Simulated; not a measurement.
**A failed SCF run of Ni₃S₄**

We look at Ni₃S₄: the coordinates of a database entry, unrelaxed (space group Fd-3m), with 14 atoms per cell. Forces or pressure are large there, so the entry is far from the computed equilibrium and may be faulty or of a sample under other conditions, or the chosen U doesn't suit it. Source: COD entry 5910137; it may be a high-temperature, high-pressure or metastable form.

The calculation used DFT, PBEsol+U, PAW, plane waves, scalar-relativistic (development build ahead of 0.2.0).

```yaml
crystal:
  lattice:
    - [0.0, 4.825, 4.825]
    - [4.825, 0.0, 4.825]
    - [4.825, 4.825, 0.0]
  atoms:
    - { symbol: Ni, position: [0.75, 0.75, 0.75], spin: 2.0 }
    - { symbol: Ni, position: [0.5, 0.5, 0.5], spin: 2.0 }
    - { symbol: Ni, position: [0.125, 0.125, 0.125], spin: 2.0 }
    - { symbol: Ni, position: [0.625, 0.125, 0.125], spin: 2.0 }
    - { symbol: Ni, position: [0.125, 0.125, 0.625], spin: 2.0 }
    - { symbol: Ni, position: [0.125, 0.625, 0.125], spin: 2.0 }
    - { symbol: S, position: [0.8755, 0.8755, 0.8755] }
    - { symbol: S, position: [0.8765, 0.3745, 0.3745] }
    - { symbol: S, position: [0.8755, 0.8755, 0.3735] }
    - { symbol: S, position: [0.3745, 0.8765, 0.3745] }
    - { symbol: S, position: [0.3735, 0.8755, 0.8755] }
    - { symbol: S, position: [0.3745, 0.3745, 0.3745] }
    - { symbol: S, position: [0.8755, 0.3735, 0.8755] }
    - { symbol: S, position: [0.3745, 0.3745, 0.8765] }
magnetization:
  spin_polarized: true
hamiltonian:
  xc: pbesol
  pseudopotentials: { kind: paw }
  hubbard: { sites: [{ species: Ni, l: d, u_eff: 2.2 }] }
basis:
  ecutwfc: 420
kpoints:
  mp_grid: { grid: [3, 3, 3] }
scf:
  occupations: { method: fermi_dirac, width: 0.03 }
  lower_state_search: "off"
  algorithm: density_mixing
  max_iter: 100
  mixing: { algorithm: anderson, ndim: 1, beta: 0.3, preconditioner: none }
output:
  forces: true
  stress: true
```

The starting density is a sum of atomic densities.

A small moment in a metal is sensitive to the mesh and the smearing. A static U favours moments and orbital order; the result depends on U and need not be the measured state. Only one magnetic start was run, with no search, so the state need not be the lowest.

The run was started with:
```sh
dft run input.yaml --threads 2 --pin off --max-ram 5120MiB --backend cpu --events-out ev --progress --plain --runs-dir out
```

Wall time and machine: 5.6 min on 2 threads of Arm Neoverse V1 (shared host), peak memory 0.68 GiB.

```
SCF iter   1: F=—  HF=-41906.003271 eV  |F-HF|=—  |Δ(HF+E_count)|=         —  Δρ=1.53e-1 (↑4.93e-2 ↓1.53e-1)  dr2=3.11e1  dr2_m=1.98e1  M=4.321 μB ∫|m|=4.459 μB  β_m=0.30  ethr=3.10e-3  ⟨swp⟩=5.9  Hψ=3063  notcnv=0  defer=29
SCF iter   2: F=—  HF=-41912.628591 eV  |F-HF|=—  |Δ(HF+E_count)|=    6.63e0  Δρ=1.60e-1 (↑1.12e-1 ↓1.60e-1)  dr2=1.26e2  dr2_m=6.85e0  M=12.171 μB ∫|m|=12.303 μB  β_m=0.30  ethr=3.10e-3  ⟨swp⟩=3.6  Hψ=1750  notcnv=0  defer=106
SCF iter   3: F=—  HF=-41965.138756 eV  |F-HF|=—  |Δ(HF+E_count)|=    5.25e1  Δρ=3.82e-1 (↑1.57e-1 ↓3.82e-1)  dr2=6.41e2  dr2_m=3.84e1  M=4.226 μB ∫|m|=6.096 μB  β_m=0.30  ethr=3.10e-3  ⟨swp⟩=4.0  Hψ=2336  notcnv=0  defer=87
SCF iter   4: F=—  HF=-42176.260612 eV  |F-HF|=—  |Δ(HF+E_count)|=    2.11e2  Δρ=5.15e-1 (↑5.10e-1 ↓5.15e-1)  dr2=2.68e3  dr2_m=2.48e1  M=6.563 μB ∫|m|=6.776 μB  β_m=0.30  ethr=3.10e-3  ⟨swp⟩=11.0  Hψ=3794  notcnv=0  defer=105
SCF iter   5: F=—  HF=-42669.278139 eV  |F-HF|=—  |Δ(HF+E_count)|=    4.93e2  Δρ=5.99e-1 (↑5.49e-1 ↓5.99e-1)  dr2=3.93e3  dr2_m=5.07e1  M=0.666 μB ∫|m|=0.836 μB  β_m=0.30  ethr=3.10e-3  ⟨swp⟩=11.9  Hψ=5017  notcnv=0  defer=91
SCF iter   6: F=—  HF=-42605.670524 eV  |F-HF|=—  |Δ(HF+E_count)|=    6.36e1  Δρ=6.97e-1 (↑6.97e-1 ↓5.92e-1)  dr2=5.60e3  dr2_m=4.47e1  M=1.742 μB ∫|m|=2.010 μB  β_m=0.30  ethr=3.10e-3  ⟨swp⟩=19.6  Hψ=8166  notcnv=0  defer=125
SCF iter   7: F=—  HF=-43156.963887 eV  |F-HF|=—  |Δ(HF+E_count)|=    5.51e2  Δρ=6.69e-1 (↑5.85e-1 ↓6.69e-1)  dr2=5.65e3  dr2_m=4.91e1  M=1.343 μB ∫|m|=1.391 μB  β_m=0.30  ethr=3.10e-3  ⟨swp⟩=17.8  Hψ=8783  notcnv=0  defer=90
[... 86 iterations left out ...]
SCF iter  94: F=—  HF=-42642.974095 eV  |F-HF|=—  |Δ(HF+E_count)|=    5.76e2  Δρ=6.23e-1 (↑6.23e-1 ↓6.23e-1)  dr2=5.81e3  dr2_m=1.44e-5  M=0.019 μB ∫|m|=0.026 μB  β_m=0.30  ethr=3.10e-3  ⟨swp⟩=14.6  Hψ=7839  notcnv=0  defer=139
SCF iter  95: F=—  HF=-43219.407989 eV  |F-HF|=—  |Δ(HF+E_count)|=    5.76e2  Δρ=6.24e-1 (↑6.24e-1 ↓6.24e-1)  dr2=5.81e3  dr2_m=5.17e-6  M=0.002 μB ∫|m|=0.011 μB  β_m=0.46  ethr=3.10e-3  ⟨swp⟩=15.2  Hψ=7709  notcnv=0  defer=95
SCF iter  96: F=—  HF=-42643.176635 eV  |F-HF|=—  |Δ(HF+E_count)|=    5.76e2  Δρ=6.24e-1 (↑6.23e-1 ↓6.24e-1)  dr2=5.81e3  dr2_m=3.41e-5  M=-0.036 μB ∫|m|=0.040 μB  β_m=0.30  ethr=3.10e-3  ⟨swp⟩=16.8  Hψ=8439  notcnv=0  defer=129
SCF iter  97: F=—  HF=-43219.620161 eV  |F-HF|=—  |Δ(HF+E_count)|=    5.76e2  Δρ=6.24e-1 (↑6.24e-1 ↓6.24e-1)  dr2=5.81e3  dr2_m=3.26e-6  M=-0.001 μB ∫|m|=0.007 μB  β_m=0.35  ethr=3.10e-3  ⟨swp⟩=16.1  Hψ=8317  notcnv=0  defer=100
SCF iter  98: F=—  HF=-42643.426257 eV  |F-HF|=—  |Δ(HF+E_count)|=    5.76e2  Δρ=6.24e-1 (↑6.24e-1 ↓6.24e-1)  dr2=5.81e3  dr2_m=6.05e-7  M=-0.006 μB ∫|m|=0.006 μB  β_m=1.20  ethr=3.10e-3  ⟨swp⟩=19.9  Hψ=18286  notcnv=0
SCF iter  99: F=—  HF=-43220.497139 eV  |F-HF|=—  |Δ(HF+E_count)|=    5.77e2  Δρ=6.24e-1 (↑6.24e-1 ↓6.24e-1)  dr2=5.82e3  dr2_m=8.71e-7  M=-0.002 μB ∫|m|=0.002 μB  β_m=0.40  ethr=3.10e-3  ⟨swp⟩=19.6  Hψ=20257  notcnv=0
SCF iter 100: F=—  HF=-42643.771676 eV  |F-HF|=—  |Δ(HF+E_count)|=    5.77e2  Δρ=6.24e-1 (↑6.24e-1 ↓6.24e-1)  dr2=5.82e3  dr2_m=2.96e-8  M=-0.005 μB ∫|m|=0.005 μB  β_m=1.20  ethr=3.10e-3  ⟨swp⟩=21.0  Hψ=24509  notcnv=0
did not converge after 100 iterations: dr2 = 5.82e3 (threshold 1.00e-7), under the density mixer `anderson`; [...]
```

Problem. What is going wrong, and which changes make it converge?

Solution. The run falls into a cycle of 2 steps and the residual stays around 6e+03 eV: the energy estimate swings by 580 eV, as each step overshoots and the next one undoes it. The setting at fault is “linear mixing, β 0.3, no preconditioner”: with the default settings (MSR1 mixing, preconditioner Kerker) the same cell converges in 19 iterations, ferrimagnetic, site moments Ni1 -0.25, Ni2 -0.25, Ni3 0.59, Ni4 0.59, Ni5 0.59, Ni6 0.59 μB, total 1.60 μB per cell, no gap on the k-mesh. The step is too long for the response of this metal; Kerker's filter doesn't cure it, so long-wavelength sloshing isn't the whole cause. Changes that cure it: a switch to direct minimisation allowed after 20 iterations, with a limit of 100 (41 iterations); mixing history raised to 8 (26 iterations). Makes the iteration stable but too slow for the limit: β lowered to 0.075 (not converged after 100 iterations). No help: Kerker preconditioner added (cycles, last residual 2e+02 eV).
